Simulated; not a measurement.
CsAu: the effect of functional

The system is CsAu.

```
Au Cs
1.0
     4.28620    0.00000    0.00000
     0.00000    4.28620    0.00000
     0.00000    0.00000    4.28620
Au Cs
1 1
Cartesian
  0.0000 0.0000 0.0000
  2.1431 2.1431 2.1431
```

The cell isn't the ideal one: volume scaled by 1.02.

Alike in all runs:

* Program: an electronic-structure code
* Task: single point
* Potentials or basis: built-in PAW
* k mesh: 6 × 6 × 6
* Occupations: fermi-dirac, width 0.05 eV
* Spin: no spin polarisation

Task: One run gave: gap on the mesh 1.33 eV; pressure -0.1 GPa. Which functional did it use?
A. PBE
B. r2SCAN
C. LDA
D. PBEsol

Result: B.

```tsv
functional	cutoff	gap on the mesh (eV)	pressure (GPa)
LDA	420 eV (not typed: the program's choice for these potentials)	0.91	-2.3
PBE	420 eV (not typed: the program's choice for these potentials)	1.00	0.7
PBEsol	420 eV (not typed: the program's choice for these potentials)	0.92	-1.0
r2SCAN	500 eV (not typed: the program's choice for these potentials)	1.33	-0.1
```

Caveats: spin-orbit coupling is left out, which moves the levels of the heavy elements; the PAW data sets come from PBE, with cores solved anew for the run's functional, which leaves a small shift of forces and pressure (some runs).

A k mesh can miss the band edges.

Wall time of the runs with 2 atoms in the input: LDA single point, 1 s; PBE single point, 1.2 s; PBEsol single point, 1.4 s; r2SCAN single point, 3 s. They ran on 2 threads of Arm Neoverse V1. Each time covers all that its run computed. The hosts were shared, and the program was a development build.
